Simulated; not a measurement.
## O-17 fingerprints of the forms of Li6Ti2O7

Computed with an electronic-structure code: DFT, PBE, plane waves and PAW, scalar-relativistic, 420 eV cutoff. Q(O-17) = -25.58 mb, I = 5/2. The cells come from the Materials Project (computed, not necessarily observed phases), with the atoms as given. Calculated pressures reach 4 GPa in size and forces 0.3 eV/Å in them. Spin–orbit coupling is left out.

Question: Rank the structures by their largest O-17 |C_Q|, smallest first.
A. P4_2nm, 30 atoms in the cell run; O sites: (1) 4 Li at 1.92 Å, 2 Ti at 2.18 Å. (2) 2 Ti at 1.98–2.05 Å, 4 Li at 2.10–2.27 Å. (3) 1 Ti at 1.84 Å, 5 Li at 1.90–2.03 Å.
B. C2/c, 30 atoms in the cell run; O sites: (1) 2 Ti at 1.93–2.12 Å, 4 Li at 2.01–2.12 Å. (2) 2 Ti at 1.98–2.04 Å, 4 Li at 2.02–2.06 Å. (3) 1 Ti at 1.85 Å, 5 Li at 1.94–1.97 Å. (4) 2 Ti at 1.97 Å, 4 Li at 2.10–2.16 Å.

Answer: B (0.899 MHz), A (1.85 MHz).

Of two timed runs behind this (inputs of 30 atoms), the shorter took 67 s of wall time and the longer 69 s, on one thread of AMD EPYC 7R13 (Zen 3) or Arm Neoverse V1. The hosts were shared, so the times are rough. The program was a development build.
